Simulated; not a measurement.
**AgBr (Fm-3m): projected density of states from a Python script**

The task is a projected density of states, for AgBr (Fm-3m).

The COD entry's cell or inner coordinates are ideal or old and differ from later refinements, so a difference from it is no clean test against experiment.

All numbers are computed with the Python package of the program. Level of theory: DFT PBE, plane waves, PAW.

**Measured values to compare with.**

The firmest quantities here are the spin-orbit separations in X-ray photoemission from powders, since a rigid shift of the energy scale leaves them unchanged. The Br 3d separation is about 1.1 eV in a hydrothermal powder with metallic silver at its surface [4] and about 1.2 eV in solvothermal microcrystals made from LiBr with PVP [3]. The latter also give an Ag 3d separation of 6.0 eV [3].

The absolute Br 3d₅/₂ and 3d₃/₂ binding energies differ more: 67.9 and 69.0 eV for the hydrothermal powder [4], against 66.8 and 68.0 eV for the microcrystals, referred to C 1s at 284.6 eV [3]. Charge referencing may account for much of the offset. On the same scale, the microcrystals give Ag 3d₅/₂ at 367.5 eV and 3d₃/₂ at 373.5 eV, assigned to Ag⁺ in AgBr or Ag₂O [3]. The spin-orbit labels printed in [3] are interchanged and are corrected here.

For the optical gap, an absorption edge near 470 nm in precipitated particles converts to 2.64 eV [2], close to the usual indirect gap of about 2.6 eV. Lattice vibrations lower this gap relative to a static-lattice calculation.

Two gap values are more doubtful. Diffuse reflectance of microcrystals made from KBr gives about 2.40 eV [3], which is low for AgBr. A Tauc plot of (Ahν)² for a precipitated powder gives 2.60 eV [1], but that form presumes direct transitions, which in AgBr begin far higher.

Sources

[1] "Hydrothermal and Co-Precipitation Combined with Photo-Reduced Preparation of Ag/AgBr/MgBi2O6 Composites for Visible Light Degradation Toward Organics" (2024, doi:10.3390/nano14231865)
[2] "Magnetically Separable Fe3O4/AgBr Hybrid Materials: Highly Efficient Photocatalytic Activity and Good Stability" (2015, doi:10.1186/s11671-015-0952-x)
[3] "Shape tailoring of AgBr microstructures: effect of the cations of different bromide sources and applied surfactants" (2021, doi:10.1039/d0ra09144h)
[4] "Photocatalytic degradation of 2,4-dichlorophenol using nanomaterials silver halide catalysts" (2024, doi:10.1007/s11356-024-31921-1)

The values used for the comparison:

A printed reference work, monograph reports, for a bulk crystal of AgBr: band gap 2.6845 eV (an exciton energy, a little under the gap).

The runs below are set against these values where they give the same quantity.

## (1) The system

The structure is cubic, space group Fm-3m (No. 225). The conventional cell has a = 5.740 Å, b = 5.740 Å, c = 5.740 Å, α = 90.00°, β = 90.00°, γ = 90.00°. Around Ag (site symmetry m-3m) lie 6 Br at 2.87 Å. Br (site symmetry m-3m) is surrounded by 6 Ag at 2.87 Å.

The script holds or builds the structure itself.

## (2) The script

The input, pdos_agbr.py:

```python
'''Projected density of states of AgBr.'''

from dataclasses import dataclass

import dft
import matplotlib.pyplot as plt
import numpy as np


@dataclass
class RunConfig:
    kgrid: tuple[int, ...] = (5, 5, 5)
    cutoff_ev: int = 470
    scf_tol: float = 1e-08
    max_scf: int = 100
    extra_bands: int = 16


cfg = RunConfig()


def main() -> None:
    xtal = (
        dft.Lattice.of([0.0, 2.87015, 2.87015], [2.87015, 0.0, 2.87015], [2.87015, 2.87015, 0.0])
        .atom('Ag', [0.0, 0.0, 0.0])
        .atom('Br', [0.5, 0.5, 0.5])
    )

    calc = xtal.calculation()
    calc = calc.functional(dft.Functional.PBE)
    calc = calc.occupations(dft.OccupationsMethod.FIXED)
    calc = calc.kpoints(*cfg.kgrid, shift=0.5)
    calc = calc.basis(cfg.cutoff_ev).eigensolver('davidson', mixed_precision=False)
    calc = calc.scf(tolerance=cfg.scf_tol, max_iterations=cfg.max_scf, extra_bands=cfg.extra_bands).density_of_states(projected=True, energy_step=0.05)
    done = calc.run()
    report = done.report

    dos = done.density_of_states()
    energy = np.asarray(dos.energies_ev) - dos.fermi_ev
    curves = {}
    for site in done.projected_density_of_states().sites:
        for shell in site.shells:
            weight = sum(np.sum(curve.g_bin_mean_per_ev, axis=0) for curve in shell.curves)
            name = f'{site.species} {shell.label}'
            curves[name] = curves.get(name, 0) + weight

    window = (energy > -8) & (energy < 6)
    fig, ax = plt.subplots(figsize=(5.5, 3.5))
    for name, g in curves.items():
        if g[window].max() > 0.05:
            ax.plot(energy[window], g[window], label=name, lw=1)
            print(f'{name:8s} peak {g[window].max():7.3f} states/eV at {energy[window][g[window].argmax()]:6.2f} eV')
    ax.set(xlabel='E - E_F (eV)', ylabel='states/eV')
    ax.legend(fontsize=7)
    fig.tight_layout()
    fig.savefig('pdos.png', dpi=100)


if __name__ == '__main__':
    main()
```

## (3) The calls as engine input

The engine receives this input:

```yaml
crystal:
  lattice:
    - [0.0, 2.87015, 2.87015]
    - [2.87015, 0.0, 2.87015]
    - [2.87015, 2.87015, 0.0]
  atoms:
    - { symbol: Ag, position: [0.0, 0.0, 0.0] }
    - { symbol: Br, position: [0.5, 0.5, 0.5] }
basis:
  ecutwfc: 470.0
kpoints:
  mp_grid:
    grid: [5, 5, 5]
    shift: [0.5, 0.5, 0.5]
hamiltonian:
  xc: pbe
scf:
  max_iter: 100
  n_extra_bands: 16
  convergence:
    dr2_threshold: 1.0e-08
  occupations:
    method: fixed
  eigensolver:
    kind: davidson
    mixed_precision: false
output:
  dos:
    de: 0.05
    projected: true
```

## (4) Launch

Command:

```console
$ python pdos_agbr.py
```

What it wrote:

```text
DeckWarning: crystal.symmetry: narrowed to the stabiliser of the k-point mesh — unitary ops 48 → 12; excluded 36 operations that carry a point of the 5×5×5 mesh (shift [0.5, 0.5, 0.5]) off the mesh (the run samples exactly the mesh kpoints.mp_grid names, as under crystal.symmetry.detect: false, and its converged state has the mesh's symmetry, not the crystal's; ε∞, the Born charges and the force [...]
Ag 5S    peak   1.063 states/eV at  -2.20 eV
Ag 4D    peak  18.067 states/eV at  -2.20 eV
Br 4S    peak   0.179 states/eV at  -2.20 eV
Br 4P    peak   4.267 states/eV at  -4.00 eV
```

(Warnings from the package without file and line, shortened.)

It took 2.5 s on 1 thread of Arm Neoverse V2, shared host; peak memory 0.38 GiB.

## (5) The run's own record

From the engine's report, whether the script printed it or not:

| item | value |
| --- | --- |
| SCF cycles in all | 6 |
| k-points solved | 19 |
| plane waves | 1067 |
| bands | 29 |
| valence electrons | 26 |
| free energy (eV) | -10374.35107 |
| Fermi level (eV) | 8.208 |
| lowest empty less highest filled level on the mesh, by band count (eV) | 1.260 |

## (6) What came out

```
       quantity                                value
    free energy  -10374.3511 eV (-5187.1755 eV/atom)
gap on the mesh                              1.26 eV
```

On the mesh the gap is 1.26 eV; the true edges may lie between its points. Against the measured gap of AgBr, 2.6845 eV (an exciton energy, a little under the gap; a printed reference work, monograph), the calculated 1.26 eV is off by -53.1 %. So large a miss can be the level of theory's own, or it may mean another phase, state or a wrong row. Semilocal functionals underestimate gaps, which is the main cause of such a shortfall; excitons and temperature, left out, lower measured gaps and so can't explain it. Caveats:
- Of the deposited cell: the entry's cell lengths or inner coordinates differ somewhat from later room-temperature determinations.
- Peaks are the largest values inside the energy window taken; deeper bands lie outside it.
- The crystal has a gap of about 1.26 eV on the mesh; bins of finite width blur the band edges.
- Curves are summed over the cell's atoms. Only shells that the potentials hold have channels, so projections don't add up to the total, least of all where a shell is missing (p of most metals); heights and places of peaks move with the mesh.
- The density of states is complete only as far up as bands were computed.
